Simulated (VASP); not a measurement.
# Ga2S3 (Cc) in VASP: a series of runs

Runs on Ga2S3. Level: PBEsol. Tasks: relaxation of cell and atoms.

Program: VASP 6.6.1. These are calculated values, not measurements. Logs are shortened: lines on timing, memory, paths and dates and some standing lists are left out, and cuts for length are marked.

## (1) The crystal as given

The structure is monoclinic, space group Cc (No. 9). Conventional cell: a = 11.107 Å, b = 6.395 Å, c = 7.021 Å, α = 90.00°, β = 121.17°, γ = 90.00°. Ga (site symmetry 1) has 4 S at 2.19 to 2.33 Å as nearest neighbours. Ga (site symmetry 1) is surrounded by 4 S at 2.20 to 2.32 Å. S (site symmetry 1) has 2 Ga at 2.19 to 2.20 Å as nearest neighbours. Around S (site symmetry 1) lie 3 Ga at 2.31 to 2.32 Å. S (site symmetry 1) has 3 Ga at 2.31 to 2.33 Å as nearest neighbours.

## (2) Relaxation of cell and atoms, PBEsol

Contents of INCAR:

```
SYSTEM = Ga2S3
  PREC = Accurate
  ENCUT = 600
  EDIFF = 1E-6
  ISMEAR = 0
  SIGMA = 0.03
  LREAL = .False.
  LASPH = .True.
  NELM = 80
  ALGO = Normal
  ISIF = 3
  LWAVE = .False.
  LCHARG = .False.
  GGA = PS
  IBRION = 2
  NSW = 90
  EDIFFG = -0.01
  KPAR = 4
```

Contents of KPOINTS:

```
Automatic mesh
0
Gamma
  6 6 6
  0 0 0
```

Contents of POSCAR:

```
Ga2S3
1.0
    5.5535000000     -3.1975000000      0.0000000000
    5.5535000000      3.1975000000      0.0000000000
   -3.6339226554      0.0000000000      6.0074160114
Ga S
4 6
Direct
    0.6397900000      0.4444700000      0.1251200000
    0.4444700000      0.6397900000      0.6251200000
    0.2682000000      0.1323200000      0.1155900000
    0.1323200000      0.2682000000      0.6155900000
    0.9089000000      0.0811000000      0.9838000000
    0.0811000000      0.9089000000      0.4838000000
    0.4303000000      0.2453000000      0.4999000000
    0.2453000000      0.4303000000      0.9999000000
    0.5901000000      0.7581000000      0.0084000000
    0.7581000000      0.5901000000      0.5084000000
```

Potentials or basis: VASP PAW PBE potentials, release 64 (Ga_d, S).

Launch:

```console
$ cat potpaw_PBE.64/Ga_d/POTCAR potpaw_PBE.64/S/POTCAR > POTCAR
$ mpirun -np 4 vasp_std > vasp.out
```

OUTCAR:

```text
SYSTEM = Ga2S3
   PREC = Accurate
   ENCUT = 600
   EDIFF = 1E-6
   ISMEAR = 0
   LREAL = .False.
   LASPH = .True.
   NELM = 80
   ISIF = 3
   GGA = PS
   IBRION = 2
   NSW = 90
   EDIFFG = -0.01

 ion  position               nearest neighbor table
   1  0.640  0.444  0.125-   5 2.19  10 2.31   8 2.31   9 2.33
   2  0.444  0.640  0.625-   6 2.19   9 2.31   7 2.31  10 2.33
   3  0.268  0.132  0.116-   5 2.20   8 2.31   7 2.32   9 2.32
   4  0.132  0.268  0.616-   6 2.20   7 2.31   8 2.32  10 2.32
   5  0.909  0.081  0.984-   1 2.19   3 2.20
   6  0.081  0.909  0.484-   2 2.19   4 2.20
   7  0.430  0.245  0.500-   4 2.31   2 2.31   3 2.32
   8  0.245  0.430  1.000-   3 2.31   1 2.31   4 2.32
   9  0.590  0.758  0.008-   2 2.31   3 2.32   1 2.33
  10  0.758  0.590  0.508-   1 2.31   4 2.32   2 2.33

  LATTYP: Found a base centered monoclinic cell.
 ALAT       =    11.1070000000
 B/A-ratio  =     0.5757630323
 C/A-ratio  =     0.6321238858
 COS(beta)  =    -0.5175790707

  Lattice vectors:

 A1 = (   5.5535000000,  -3.1975000000,   0.0000000000)
 A2 = (   5.5535000000,   3.1975000000,   0.0000000000)
 A3 = (  -3.6339226554,   0.0000000000,   6.0074160114)

Analysis of symmetry for initial positions (statically):
=====================================================================
 Subroutine PRICEL returns:
 Original cell was already a primitive cell.

 Routine SETGRP: Setting up the symmetry group for a
 base centered monoclinic supercell.

 Subroutine GETGRP returns: Found  2 space group operations
 (whereof  1 operations were pure point group operations)
 out of a pool of  4 trial point group operations.

The static configuration has the point symmetry C_1 .
 The point group associated with its full space group is C_1h.

Analysis of symmetry for dynamics (positions and initial velocities):
=====================================================================
 Subroutine PRICEL returns:
 Original cell was already a primitive cell.

 Routine SETGRP: Setting up the symmetry group for a
 base centered monoclinic supercell.

 Subroutine GETGRP returns: Found  2 space group operations
 (whereof  1 operations were pure point group operations)
 out of a pool of  4 trial point group operations.

The dynamic configuration has the point symmetry C_1 .
 The point group associated with its full space group is C_1h.

 Subroutine INISYM returns: Found  2 space group operations
 (whereof  1 operations are pure point group operations),
 and found     1 'primitive' translations

----------------------------------------------------------------------------------------

                                     Primitive cell

  volume of cell :     213.3512

  direct lattice vectors                    reciprocal lattice vectors
     5.553500000 -3.197500000  0.000000000     0.090033312 -0.156372166  0.054461701
     5.553500000  3.197500000  0.000000000     0.090033312  0.156372166  0.054461701
    -3.633922655  0.000000000  6.007416011     0.000000000  0.000000000  0.166460921

  length of vectors
     6.408226627  6.408226627  7.021000000     0.188478987  0.188478987  0.166460921

  position of ions in fractional coordinates (direct lattice)
     0.639790000  0.444470000  0.125120000
     0.444470000  0.639790000  0.625120000
     0.268200000  0.132320000  0.115590000
     0.132320000  0.268200000  0.615590000
     0.908900000  0.081100000  0.983800000
     0.081100000  0.908900000  0.483800000
     0.430300000  0.245300000  0.499900000
     0.245300000  0.430300000  0.999900000
     0.590100000  0.758100000  0.008400000
     0.758100000  0.590100000  0.508400000

  ion indices of the primitive-cell ions
   primitive index   ion index
                 1           1
                 2           2
                 3           3
                 4           4
                 5           5
                 6           6
                 7           7
                 8           8
                 9           9
                10          10

----------------------------------------------------------------------------------------

 KPOINTS: Automatic mesh

Automatic generation of k-mesh.
 Grid dimensions read from file:
 generate k-points for:    6    6    6

 Generating k-lattice:

  Cartesian coordinates                     Fractional coordinates (reciprocal lattice)
     0.015005552 -0.026062028  0.009076950     0.166666667  0.000000000 -0.000000000
     0.015005552  0.026062028  0.009076950     0.000000000  0.166666667 -0.000000000
     0.000000000  0.000000000  0.027743487     0.000000000  0.000000000  0.166666667

  Length of vectors
     0.031413164  0.031413164  0.027743487

  Shift w.r.t. Gamma in fractional coordinates (k-lattice)
     0.000000000  0.000000000  0.000000000

 Subroutine IBZKPT returns following result:
 ===========================================

 Found     68 irreducible k-points:

 Following reciprocal coordinates:
            Coordinates               Weight
  0.000000  0.000000  0.000000      1.000000
  0.166667  0.000000  0.000000      4.000000
  0.333333  0.000000  0.000000      4.000000
  0.500000  0.000000  0.000000      2.000000
  0.166667  0.166667  0.000000      2.000000
  0.333333  0.166667  0.000000      4.000000
[... 16 lines left out ...]
 -0.333333  0.166667  0.166667      4.000000
 -0.166667  0.166667  0.166667      4.000000
 [... further k-points ...]
   k-points           NKPTS =     68   k-points in BZ     NKDIM =     68   number of bands    NBANDS=     52
   number of dos      NEDOS =    301   number of ions     NIONS =     10
   total plane-waves  NPLWV = 163296
   dimension x,y,z NGX =    54 NGY =   54 NGZ =   56
   dimension x,y,z NGXF=   108 NGYF=  108 NGZF=  112
   ions per type =               4   6
   NGX,Y,Z   is equivalent  to a cutoff of  14.01, 14.01, 13.26 a.u.
   NGXF,Y,Z  is equivalent  to a cutoff of  28.02, 28.02, 26.52 a.u.
 SYSTEM =  Ga2S3
   PREC   = accura    normal or accurate (medium, high low for compatibility)
   ISTART =      0    job   : 0-new  1-cont  2-samecut
   ICHARG =      2    charge: 1-file 2-atom 10-const
   ISPIN  =      1    spin polarized calculation?
   LNONCOLLINEAR =      F non collinear calculations
   LSORBIT =      F    spin-orbit coupling
   LASPH  =      T    aspherical Exc in radial PAW
   ENCUT  =  600.0 eV  44.10 Ry    6.64 a.u.  12.80 12.80 14.02*2*pi/ulx,y,z
   NELM   =     80;   NELMIN=  2; NELMDL= -5     # of ELM steps
   EDIFF  = 0.1E-05   stopping-criterion for ELM
   LREAL  =      F    real-space projection
   EDIFFG = -.1E-01   stopping-criterion for IOM
   NSW    =     90    number of steps for IOM
   IBRION =      2    ionic relax: 0-MD 1-quasi-New 2-CG
   NFREE  =      1    steps in history (QN), initial steepest desc. (CG)
   ISIF   =      3    stress and relaxation
   ISYM   =      2    0-nonsym 1-usesym 2-fastsym
   POTIM  = 0.5000    time-step for ionic-motion
   TEBEG  =    0.0;   TEEND  =   0.0 temperature during run
   PSTRESS=    0.0 pullay stress
   NELECT =      88.0000    total number of electrons
   NUPDOWN=      -1.0000    fix difference up-down
   EMIN   =  10.00;   EMAX   =-10.00  energy-range for DOS
   EFERMI =   0.00;   METHOD = LEGACY
   ISMEAR =     0;   SIGMA  =   0.03  broadening in eV -4-tet -1-fermi 0-gaus
   EFERMI_NEDOS =   21; number of points for ismear=-14 and -15
   IALGO  =     38    algorithm
   IMIX   =      4    mixing-type and parameters
     AMIX     =   0.40;   BMIX     =  1.00
     AMIX_MAG =   1.60;   BMIX_MAG =  1.00
  volume/ion in A,a.u.               =      21.34       143.98
  Fermi-wavevector in a.u.,A,eV,Ry     =   1.218627  2.302871 20.205348  1.485051
  Thomas-Fermi vector in A             =   2.353907
   LORBIT       =      0    0 simple, 1 ext, 2 COOP (PROOUT), +10 PAW based schemes
   GGA     = PS    functional components
   LHFCALC =     F    Hartree Fock is set to
   AEXX    =    0.0000 exact exchange contribution
   IVDW    =     0    specifies the selected vdW correction
   LEPSILON=     F    determine dielectric tensor
   LRPA    =     F    only Hartree local field effects (RPA)
 conjugate gradient relaxation of ions
 non-spin polarized calculation
 Gauss-broadening in eV      SIGMA  =   0.03
  energy-cutoff  :      600.00
  volume of cell :      213.35
 maximum number of plane-waves:      7150
 NGX is ok and might be reduce to    54
   NGX = 25   NGY = 25   NGZ = 29

--------------------------------------- Ionic step        1  -------------------------------------------

 number of electron      88.0000013 magnetization

 Free energy of the ion-electron system (eV)
  ---------------------------------------------------
  ext. energy  EPLUGINS =         0.00000000
  ---------------------------------------------------
  free energy    TOTEN  =       -46.48968803 eV

  energy without entropy =      -46.48968803  energy(sigma->0) =      -46.48968803

------------------------ aborting loop because EDIFF is reached ----------------------------------------

  FORCE on cell =-STRESS in cart. coord.  units (eV):
  Direction    XX          YY          ZZ          XY          YZ          ZX
  --------------------------------------------------------------------------------------
  -------------------------------------------------------------------------------------
  Total        0.4068666      0.6693876      0.4425643      0.0000000      0.0000000      0.2674867
  in kB        3.0553963      5.0268189      3.3234711      0.0000000      0.0000000      2.0087122
  external PRESSURE =       3.8018954 kB  Pullay stress =       0.0000000 kB
[... 113 lines left out ...]
  FREE ENERGIE OF THE ION-ELECTRON SYSTEM (eV)
  ---------------------------------------------------
  free  energy   TOTEN  =       -46.4930604593 eV

  energy  without entropy=      -46.4930604593  energy(sigma->0) =      -46.49306046

[... ionic steps 4 to 18 ...]

--------------------------------------- Ionic step       19  -------------------------------------------

 number of electron      88.0000017 magnetization

------------------------ aborting loop because EDIFF is reached ----------------------------------------

  FORCE on cell =-STRESS in cart. coord.  units (eV):
  Direction    XX          YY          ZZ          XY          YZ          ZX
  --------------------------------------------------------------------------------------
  -------------------------------------------------------------------------------------
  Total       -0.0097236      0.0490220     -0.0452742      0.0000000      0.0000000      0.0243499
  in kB       -0.0732093      0.3690903     -0.3408728      0.0000000      0.0000000      0.1833324
  external PRESSURE =      -0.0149973 kB  Pullay stress =       0.0000000 kB
[... 73 lines left out ...]
  energy  without entropy=      -46.4963585245  energy(sigma->0) =      -46.49635852

--------------------------------------- Ionic step       21  -------------------------------------------

 number of electron      88.0000017 magnetization

 Free energy of the ion-electron system (eV)
  ---------------------------------------------------
  ext. energy  EPLUGINS =         0.00000000
  ---------------------------------------------------
  free energy    TOTEN  =       -46.49640220 eV

  energy without entropy =      -46.49640220  energy(sigma->0) =      -46.49640220

 E-fermi :   3.7278     XC(G=0):  -9.6830

 val. band max:        3.5589670559   @ k =   0.0000   0.0000   0.0000
 cond. band min:       5.3520940538   @ k =   0.0000   0.0000   0.0000
 fundamental gap:      1.7931269980
 Fermi energy:         3.7278229735

 k-point     1 :       0.0000    0.0000    0.0000
  band No.  band energies     occupation
      1     -11.4462      2.00000
      2     -11.4167      2.00000
      3     -11.4148      2.00000
      4     -11.3729      2.00000
      5     -11.3224      2.00000
      6     -11.1624      2.00000
[... 1309 lines left out ...]
     51       8.2699      0.00000
     52       8.4605      0.00000

 [... further k-points ...]

------------------------ aborting loop because EDIFF is reached ----------------------------------------

  FORCE on cell =-STRESS in cart. coord.  units (eV):
  Direction    XX          YY          ZZ          XY          YZ          ZX
  --------------------------------------------------------------------------------------
  -------------------------------------------------------------------------------------
  Total        0.0366567      0.0675338      0.0250568      0.0000000      0.0000000      0.0154902
  in kB        0.2760611      0.5085962      0.1887029      0.0000000      0.0000000      0.1166568
  external PRESSURE =       0.3244534 kB  Pullay stress =       0.0000000 kB
[... 25 lines left out ...]
  FREE ENERGIE OF THE ION-ELECTRON SYSTEM (eV)
  ---------------------------------------------------
  free  energy   TOTEN  =       -46.4964021977 eV

  energy  without entropy=      -46.4964021977  energy(sigma->0) =      -46.49640220

 reached required accuracy - stopping structural energy minimisation
```

It took 47 min on 4 MPI ranks of Intel Xeon Platinum 8559C (Emerald Rapids), shared host; peak memory 0.88 GiB.

What came out:

* Free energy: -46.4964 eV
* Relaxed volume: 21.27 Å³/atom
* Relaxed cell: a = 6.407 Å, b = 6.407 Å, c = 7.001 Å, α = 116.55°, β = 116.55°, γ = 59.76°
* Space group after relaxing (to 0.05 Å): Cc (No. 9)
* Energy gained by relaxing: 0.7 meV/atom
* Ionic steps: 21
* Pressure after relaxing: 0.0 GPa
* Largest force after relaxing: 0.008 eV/Å
* Band gap on the k mesh: 1.79 eV, direct

Forces in eV/Å, atoms in the order of the input:
```
Ga  -0.001  0.004 -0.001
Ga  -0.001 -0.004 -0.001
Ga   0.002  0.002  0.008
Ga   0.002 -0.002  0.008
S    0.001  0.006 -0.003
S    0.001 -0.006 -0.003
S   -0.002 -0.002 -0.001
S   -0.002  0.002 -0.001
S    0.000 -0.003 -0.002
S    0.000  0.003 -0.002
```

The path:
| step | energy change (eV) | largest force (eV/Å) | pressure (GPa) | volume (Å³) |
| --- | --- | --- | --- | --- |
| 1 | 0.0000 | 0.1315 | 0.38 | 213.35 |
| 2 | -0.0029 | 0.0594 | -0.36 | 214.92 |
| 3 | -0.0034 | 0.0569 | -0.15 | 214.50 |
| 4 | -0.0046 | 0.0439 | -0.10 | 214.16 |
| 5 | -0.0052 | 0.0376 | -0.05 | 213.86 |
| 6 | -0.0049 | 0.0895 | 0.05 | 213.27 |
| 7 | -0.0053 | 0.0484 | -0.04 | 213.68 |
| 8 | -0.0060 | 0.0283 | 0.02 | 213.21 |
| 9 | -0.0060 | 0.0292 | 0.03 | 213.19 |
| 10 | -0.0063 | 0.0165 | -0.04 | 213.21 |
| 11 | -0.0064 | 0.0207 | -0.07 | 213.21 |
| 12 | -0.0064 | 0.0324 | -0.14 | 213.23 |
| 13 | -0.0064 | 0.0254 | -0.10 | 213.22 |
| 14 | -0.0066 | 0.0188 | -0.03 | 213.01 |
| 15 | -0.0067 | 0.0200 | -0.01 | 212.92 |
| 16 | -0.0067 | 0.0206 | 0.04 | 212.72 |
| 17 | -0.0067 | 0.0232 | -0.02 | 212.84 |
| 18 | -0.0067 | 0.0202 | 0.02 | 212.78 |
| 19 | -0.0067 | 0.0249 | 0.00 | 212.80 |
| 20 | -0.0067 | 0.0198 | -0.01 | 212.79 |
| 21 | -0.0067 | 0.0084 | 0.03 | 212.74 |

Final structure:
```
Ga S
1.0
     5.55502   -3.19203    0.01159
     5.55502    3.19203    0.01159
    -3.62236    0.00000    5.99141
Ga S
4 6
Direct
  0.63856 0.44388 0.12490
  0.44388 0.63856 0.62490
  0.26754 0.13299 0.11554
  0.13299 0.26754 0.61554
  0.90873 0.07942 0.98100
  0.07942 0.90873 0.48100
  0.43468 0.24204 0.50167
  0.24204 0.43468 0.00167
  0.59251 0.75822 0.00970
  0.75822 0.59251 0.50970
```

Caveat: the PAW data sets were made with another functional, which shifts forces and pressure a little. As with any semilocal functional, this PBEsol gap is likely too small.

## (3) Relaxation of cell and atoms, PBEsol

This run uses another cell than the first one, of 21.27 Å³/atom, 0.997 times its volume.

Changes to INCAR since step 2:

```diff
@@ -3,3 +3,3 @@
   ENCUT = 600
-  EDIFF = 1E-6
+  EDIFF = 1E-7
   ISMEAR = 0
@@ -16,3 +16,3 @@
   NSW = 90
-  EDIFFG = -0.01
+  EDIFFG = -0.005
   KPAR = 4
```

KPOINTS is that of step 2.

Contents of POSCAR:

```
Ga2S3                                   
1.0
    5.5550215900     -3.1920269489      0.0115856306
    5.5550215900      3.1920269489      0.0115856306
   -3.6223563638      0.0000000000      5.9914075858
  Ga              S             
     4     6
Direct
     0.6385602744747719    0.4438821126578730    0.1248969937199812
     0.4438821126578730    0.6385602744747719    0.6248969937199811
     0.2675400353346400    0.1329895288916077    0.1155429116429566
     0.1329895288916077    0.2675400353346400    0.6155429116429567
     0.9087340830443671    0.0794227862268174    0.9810001046431777
     0.0794227862268174    0.9087340830443671    0.4810001046431775
     0.4346822881323270    0.2420365166143102    0.5016690669951747
     0.2420365166143102    0.4346822881323270    0.0016690669951748
     0.5925081211277723    0.7582242534955178    0.0097009229987107
     0.7582242534955178    0.5925081211277723    0.5097009229987106
```

Potentials or basis: VASP PAW PBE potentials, release 64 (Ga_d, S).

Launch:

```console
$ cat potpaw_PBE.64/Ga_d/POTCAR potpaw_PBE.64/S/POTCAR > POTCAR
$ mpirun -np 4 vasp_std > vasp.out
```

Run time: 46 min. Hardware: 4 MPI ranks of Intel Xeon Platinum 8559C (Emerald Rapids), shared host; peak memory 0.87 GiB.

It converged, with:

```
Free energy                            : -46.4964 eV
Relaxed volume                         : 21.29 Å³/atom
Relaxed cell                           : a = 6.408 Å, b = 6.408 Å, c = 7.001 Å, α = 116.52°, β = 116.52°, γ = 59.77°
Space group after relaxing (to 0.05 Å) : Cc (No. 9)
Energy gained by relaxing              : 0.0 meV/atom
Ionic steps                            : 12
Pressure after relaxing                : 0.0 GPa
Largest force after relaxing           : 0.004 eV/Å
Band gap on the k mesh                 : 1.79 eV, direct
```

Forces on the atoms (eV/Å):
```
Ga   0.000 -0.001  0.002
Ga   0.000  0.001  0.002
Ga   0.002  0.002  0.000
Ga   0.002 -0.002  0.000
S    0.000  0.001 -0.004
S    0.000 -0.001 -0.004
S   -0.001  0.000  0.001
S   -0.001  0.000  0.001
S   -0.001  0.003  0.001
S   -0.001 -0.003  0.001
```

Final structure:
```
CELL_PARAMETERS angstrom
5.55570 -3.19289 0.01366
5.55570 3.19289 0.01366
-3.62056 0.00000 5.99180
ATOMIC_POSITIONS crystal
Ga 0.63815 0.44415 0.12478
Ga 0.44415 0.63815 0.62478
Ga 0.26749 0.13311 0.11588
Ga 0.13311 0.26750 0.61588
S 0.90846 0.08002 0.98085
S 0.08002 0.90846 0.48085
S 0.43480 0.24184 0.50175
S 0.24184 0.43480 0.00175
S 0.59226 0.75829 0.00955
S 0.75828 0.59226 0.50955
```

Levels at points of the mesh, in eV from the valence-band top:
```csv
k point,band 42,band 43,band 44,band 45,band 46,band 47
"(0.00, 0.00, 0.00)",-0.69,-0.52,0.00,1.79,2.25,3.04
"(0.50, 0.00, 0.00)",-1.39,-1.21,-0.14,2.41,2.55,3.09
"(0.50, 0.50, 0.00)",-1.53,-1.50,-0.28,2.54,2.92,3.13
"(0.00, 0.00, 0.50)",-1.14,-0.62,-0.62,2.87,2.87,3.58
"(0.50, 0.00, 0.50)",-1.21,-0.96,-0.62,2.42,2.91,3.34
"(0.50, 0.50, 0.50)",-1.51,-0.61,-0.61,2.46,2.46,3.27
```

Caveat: the PAW data sets were made with another functional, which shifts forces and pressure a little.

(Continued in part 2 of 2.)
